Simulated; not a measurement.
A series in volume scale on LaAg

All results are calculated. Periodic Kohn-Sham DFT of a crystal at fixed atoms, scaled to volume_scale times the given cell; pressure positive in compression, energy less spherical unpolarised free atoms, largest_vzz the field gradient of largest size among the nuclei.

The cell before it is scaled or strained (space group Pm-3m, No. 221):
```
LaAg
1.0
      3.7600     0.0000     0.0000
      0.0000     3.7600     0.0000
      0.0000     0.0000     3.7600
La Ag
1 1
Direct
  0.50000 0.50000 0.50000
  0.00000 0.00000 0.00000
```

Settings of every row: method frozen-core PAW; functional PBE; relativity scalar; k mesh 9x9x9; filling fermi-dirac; smearing width 0.08 eV; wave cutoff 420 eV; paw set soft_2.

Atom start moment: 0 on all atoms.

Limits: no spin-orbit coupling on heavy atoms.

```csv
row,volume scale,V (Å³/atom),pressure (GPa)
1,0.96,25.516,6.095
2,0.98,26.047,4.6
3,1,26.579,?
4,1.02,27.11,2.019
5,1.04,27.642,0.909
```

Question: what pressure should row 3 give?

Worked fit of pressure. Take u = (V_r/V)^(2/3) − 1 with V_r = 26.578 Å³ an atom, which is twice the finite (Eulerian) strain; such expansions in the strain, on which the Birch-Murnaghan equation of state is built, carry the rest volume and the bulk modulus. The shown rows have u = 0.02756, 0.01355, -0.01313, -0.02583. Least squares give pressure = 3.2462 + 96.701 × u + 241.4 × u² GPa; a straight line predicts inner rows, each left out in turn, worse (root mean square 0.099 against 0.0021 GPa). The rows lie off it by 0.000, -0.001, 0.001, 0.000. The withheld row has u = -3e-05, so the fit gives 3.2462 + 96.701 × (-3e-05) + 241.4 × (-3e-05)² = 3.243 GPa.

The calculation gave 3.245 GPa. The fit lies 0.002 GPa (0.039 % of the column's range) below it; its largest miss of a shown row is 0.001 GPa.

Time and hardware: 5 timed runs behind this (inputs of 2 atoms) needed 4.8 to 14 s of wall time each (median 5 s), on one thread (processor not recorded). The program was a development build.
